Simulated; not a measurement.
MgSe: the effect of functional

MgSe:

```
CELL_PARAMETERS angstrom
0.00000 2.96893 2.96893
2.96893 0.00000 2.96893
2.96893 2.96893 0.00000
ATOMIC_POSITIONS crystal
Se 0.75000 0.75000 0.75000
Mg 0.00000 0.00000 0.00000
```

The cell comes from a database or a generator and needn't be the stable form of this composition.

Alike in all runs:

```yaml
Program: an electronic-structure code
Task: single point
Potentials_or_basis: all-electron PAW datasets made for the crystal
k_mesh: 6 × 6 × 6
Occupations: fermi-dirac, width 0.05 eV
Spin: no spin polarisation
```

Task: One run gave: gap on the mesh 4.29 eV; pressure 0.3 GPa. Which functional did it use?
A. PBE0
B. HSE06
C. PBE

Result: A.

```csv
functional,cutoff,gap on the mesh (eV),pressure (GPa)
PBE,160 eV (chosen from the basis error),2.66,1.4
HSE06,250 eV (chosen from the basis error),3.64,0.4
PBE0,250 eV (chosen from the basis error),4.29,0.3
```

The runs don't all hold the same shells in valence.

Wall times with 2 atoms in the input: PBE single point, 4.3 s; HSE06 single point, 2.6 min; PBE0 single point, 2.7 min. They ran on one thread of AMD EPYC 7R43 (Zen 3). This isn't a like-for-like benchmark. The hosts were shared with other jobs. The program was a development build.
